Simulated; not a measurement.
The cell is COD entry 2242784, as deposited and not checked against the literature; nothing was relaxed.

An input for Sr2PdO3: DFT, PBE, PAW with the program's default frozen-core files, scalar-relativistic.

```yaml
crystal:
  lattice:
    - [-1.7671, 1.9911, 6.4207]
    - [1.7671, -1.9911, 6.4207]
    - [1.7671, 1.9911, -6.4207]
  atoms:
    - { symbol: Sr, position: [0.14752, 0.64752, 0.5] }
    - { symbol: Sr, position: [0.85248, 0.35248, 0.5] }
    - { symbol: Pd, position: [0.5, 0.0, 0.5] }
    - { symbol: O, position: [0.34021, 0.84021, 0.5] }
    - { symbol: O, position: [0.65979, 0.15979, 0.5] }
    - { symbol: O, position: [0.0, 0.0, 0.0] }
kpoints:
  mp_grid: { grid: [8, 9, 12] }
  band_path:
    path:
      - [0.0, 0.0, 0.0]
      - [0.5, 0.5, -0.5]
      - [0.2689364038, 0.7310635962, -0.2689364038]
      - [-0.2689364038, 0.2689364038, 0.2689364038]
      - [0.0, 0.0, 0.0]
      - [0.2740414909, -0.2740414909, 0.2740414909]
      - [0.7259585091, 0.2740414909, -0.2740414909]
      - [0.5, 0.5, -0.5]
      - [0.0, 0.0, 0.0]
    npoints: 8
scf:
  occupations: { method: fermi_dirac, width: 0.08 }
hamiltonian:
  xc: pbe
  pseudopotentials: { kind: paw }
output:
  forces: true
  stress: true
  eigenvalues: true
  efg: { contact_densities: true }
  populations: true
  bader: true
  dos: { projected: true, de: 0.2, e_range: [-14, 8] }
```

Set-up and iterations as logged by the program (the results part is left out, to be predicted):

```
Warning: crystal.symmetry: narrowed to the stabiliser of the k-point mesh — unitary ops 8 → 2; excluded 6 operations that carry a point of the 8×9×12 mesh (shift [0, 0, 0]) off the mesh (the run samples exactly the mesh kpoints.mp_grid names, as under crystal.symmetry.detect: false, and its converged state has the mesh's symmetry, not the crystal's; ε∞, the Born charges and the force constants of a linear response (`dielectric:` by the response, `phonons.method: dfpt`) are averaged over those of the crystal's operations that the state keeps within a tolerance, where `mesh_tensors`, `unaveraged_element` or `gamma_mean_max_change_ev_ang2` stands beside them; a row that `dielectric.field_direction` solves alone is averaged likewise, with nothing beside; a Γ-centred mesh of equal divisions is mapped onto itself by every operation and keeps the whole group, as does a half-shifted one under kpoints.further_shifts: images)
basis.fft_grid_basis auto: the FFT boxes are laid along the combinations [[1, 0, 1], [0, 1, 1], [0, 0, 1]] of the cell's own vectors, 3.982, 3.534 and 6.951 Å long. The dense box has 27×24×48 points. Along the cell's own vectors, as sized, it would have 48×48×48, 3.56 times as many. Of the 8 symmetry operations that the crystal satisfies within crystal.symmetry.tolerance (time reversal apart; of a slab, those that keep its plane) the dense box along the cell's own vectors carries 8, and the one as laid loses 6 of those. basis.fft_grid_basis: typed keeps the cell's own vectors: state it where this run's energies or levels are differenced outside the engine with another run's, or held beside a run that keeps those vectors.
Engine: dft
Pseudopotentials: kind: paw
Pseudopotential: Sr, paw, valence charge 10, recommended cutoff 420 eV (normal)
Pseudopotential: Pd, paw, valence charge 18, recommended cutoff 420 eV (normal)
Pseudopotential: O, paw, valence charge 6, recommended cutoff 420 eV (normal)
Functional definition: PBE
  parameter kappa = 0.804
  parameter beta = 0.06672455060314922
  exchange = pbe_x(kappa = kappa, mu = beta*pi^2/3)
  correlation = pbe_c(beta = beta)
Crystal: 6 atoms, lattice volume = 90.364 Å³
Basis set: ecut = 420 eV, 1767 PW (Γ), FFT grids on a1+a3, a2+a3, a3, exchange–correlation on 54×48×96 points (8 copies of the dense FFT grid, shifted against one another)
Bands: 34, of which v1, the nominal top of the filled ones, is band 28 counted from 1 (27 counted from 0)
Symmetry: 2 space group operations
k-points: 434 of 864
Non-local potential: Sr, projectors of the file, l = 0: 3, l = 1: 2, l = 2: 2
Non-local potential: Pd, projectors of the file, l = 0: 2, l = 1: 2, l = 2: 2, l = 3: 1
Non-local potential: O, projectors of the file, l = 0: 2, l = 1: 2, l = 2: 1
PAW form: soft (Blöchl's): semilocal exchange-correlation on the pseudo side does not see the compensation charge
PAW one-centre angular grid: Sr, 110 points (default); XC on 64 Gauss nodes
PAW one-centre angular grid: Pd, 590 points (default); XC on 64 Gauss nodes
PAW one-centre angular grid: O, 110 points (default); XC on 64 Gauss nodes
Initial density: superposition of atomic densities (neutral atoms: chi_scale 0, normalization atom), corrected by the library's trained network
Initial wavefunctions: pseudopotential atomic-orbital guess
Functional: x = pbe(κ = 0.804, μ = 0.2195149727645171), c = pbe(β = 0.06672455060314922)
SCF iter   1: F=—  HF=-15768.451026 eV  |F-HF|=—  |Δ(HF+E_count)|=         —  Δρ=2.51e-3  dr2=2.93e-3  ethr=1.77e-3  ⟨swp⟩=8.6  Hψ=76002  notcnv=0  defer=70
SCF iter   2: F=—  HF=-15768.456358 eV  |F-HF|=—  |Δ(HF+E_count)|=   5.33e-3  Δρ=1.44e-3  dr2=1.07e-3  ethr=5.23e-6  ⟨swp⟩=3.0  Hψ=33370  notcnv=0  defer=102
SCF iter   3: F=—  HF=-15768.456435 eV  |F-HF|=—  |Δ(HF+E_count)|=   7.71e-5  Δρ=5.70e-4  dr2=1.49e-4  ethr=1.91e-6  ⟨swp⟩=2.0  Hψ=19960  notcnv=0  defer=102
SCF iter   4: F=—  HF=-15768.456475 eV  |F-HF|=—  |Δ(HF+E_count)|=   3.96e-5  Δρ=1.11e-4  dr2=1.23e-5  ethr=2.66e-7  ⟨swp⟩=2.0  Hψ=19828  notcnv=0  defer=102
SCF iter   5: F=—  HF=-15768.456326 eV  |F-HF|=—  |Δ(HF+E_count)|=   1.49e-4  Δρ=3.72e-5  dr2=1.86e-6  ethr=2.19e-8  ⟨swp⟩=2.2  Hψ=23187  notcnv=0  defer=102
SCF iter   6: F=—  HF=-15768.456326 eV  |F-HF|=—  |Δ(HF+E_count)|=   6.80e-8  Δρ=1.34e-5  dr2=2.01e-7  ethr=3.31e-9  ⟨swp⟩=2.0  Hψ=18855  notcnv=0  defer=102
SCF iter   7: F=-15768.456326 eV  HF=-15768.456326 eV  |F-HF|=1.79e-8  |Δ(HF+E_count)|=   3.42e-8  Δρ=3.98e-6  dr2=2.39e-8  ethr=1.79e-10  ⟨swp⟩=10.8  Hψ=68897  notcnv=0
```

Problem. What pressure will this run report?

Solution. 2.94 GPa (positive in compression).

Problem. How large will the largest force be?

Solution. 0.192 eV/Å.

Problem. Is there a band gap?

Solution. 0.23 eV, indirect from the line Y0 (0.274, -0.274, 0.274)–U0 (0.726, 0.274, -0.274) to Γ (so small a gap may close at points that the mesh and path miss).

Timing: the run behind this (6 atoms in its input) took 72 s (wall time) on 2 threads (processor not recorded). The program was a development build.
